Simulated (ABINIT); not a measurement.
Wanted: an ASE script for an ABINIT 10.8.3 (patched build) run.

```yaml
Task: relaxation of cell and atoms
Functional: PBE
Dispersion: D3
Potentials_or_basis: JTH PAW PBE v2.0
Cutoff: 626 eV
k_mesh: 6 × 6 × 6
Occupations: fermi-dirac, width 0.05 eV
Spin: no spin polarisation
Cutoff_smearing_ecutsm_Ha: 0.5
Optimiser: BFGS
Force_threshold_eV/Å: 0.03
Dispersion_computed_by: simple-dftd3 1.7.0
Fine-grid_cutoff: 1224.51 eV
```

BiO:

```
Bi O
1.0
     1.99990    1.15464    3.12233
    -1.99990    1.15464    3.12233
     0.00000   -2.30928    3.12233
Bi O
1 1
Direct
  0.00727 0.00727 0.00727
  0.26773 0.26773 0.26773
```

The cell comes from a database or a generator and needn't be the stable form of this composition.

The input as run:

run.py

```python
import json, os
import numpy as np
from ase.constraints import FixSymmetry
from ase.optimize import BFGS
from ase.filters import FrechetCellFilter
from ase.units import GPa
from ase.calculators.mixing import SumCalculator
from dftd3.ase import DFTD3
from ase.calculators.abinit import Abinit, AbinitProfile
from ase import Atoms

atoms = Atoms(['Bi', 'O'],
              cell=[[1.9998985427, 1.154641962, 3.1223286876], [-1.9998985427, 1.154641962, 3.1223286876], [0.0, -2.309283924, 3.1223286876]],
              scaled_positions=[[0.007272, 0.007272, 0.007272], [0.267728, 0.267728, 0.267728]],
              pbc=True)

profile = AbinitProfile(command='abinit', pp_paths=[os.path.abspath('pseudos')])
params = dict(
    pps='pawxml', xc='PBE',
    chksymtnons=0,
    tolsym=1e-05,
    ecut=625.8619,
    pawecutdg=1224.5124,
    pawxcdev=0,
    kptopt=1,
    ngkpt=[6, 6, 6],
    nshiftk=1,
    shiftk=[0.0, 0.0, 0.0],
    ixc=11,
    nband=15,
    occopt=3,
    tsmear=0.05,
    nstep=100,
    tolvrs=1e-09,
    prtwf=0,
    prtden=0,
    ecutsm=0.5,
)

atoms.calc = SumCalculator([Abinit(profile=profile, directory='run', **params), DFTD3(method='pbe', damping='d3zero')])
atoms.set_constraint(FixSymmetry(atoms, symprec=1e-4))
opt = BFGS(FrechetCellFilter(atoms), trajectory='opt.traj')
converged = opt.run(fmax=0.03, steps=30)
print('converged', converged)
print('cell (A)', np.round(atoms.cell[:], 5).tolist())
energy = atoms.get_potential_energy()
forces = atoms.get_forces()
stress = atoms.get_stress()
print(f'energy {energy:.6f} eV')
print('forces (eV/A)')
print(np.round(forces, 5))
print('stress (GPa, Voigt, tension positive)', np.round(stress / GPa, 4))
json.dump(dict(energy=energy, forces=forces.tolist(), stress=stress.tolist(), cell=atoms.cell.tolist(), frac=atoms.get_scaled_positions(wrap=False).tolist()), open('results.json', 'w'))
```

Potentials or basis: JTH PAW PBE v2.0.

The run is started by

```bash
$ python run.py
```

Results of the run:

| Item | Value |
| --- | --- |
| Relaxed volume | 21.43 Å³/atom |
| Relaxed cell | a = 3.870 Å, b = 3.870 Å, c = 3.870 Å, α = 62.06°, β = 62.06°, γ = 62.06° |
| Space group after relaxing (to 0.05 Å) | R3m (No. 160) |
| Energy gained by relaxing | 0.5 meV/atom |
| Ionic steps | 3 |
| Pressure after relaxing | 0.1 GPa |
| Largest force after relaxing | 0.028 eV/Å |
| Band gap on the k mesh | none (metal or under the smearing width) |
| Valence electrons inside the program's atomic spheres | Bi 12.04; O 4.45 |
| Dispersion energy per atom | -0.163 eV |

Caveat: the log and the count of SCF iterations are those of the last ABINIT call alone; spin-orbit coupling is left out, which moves the levels of the heavy elements; an odd number of electrons without spin polarisation forces a metal; a magnetic or distorted state may lie lower; pairwise dispersion overbinds metals, which lowers pressure and volume.

It took 89 s on 1 thread of Arm Neoverse V2, with other jobs on the host, peak memory 0.13 GiB.
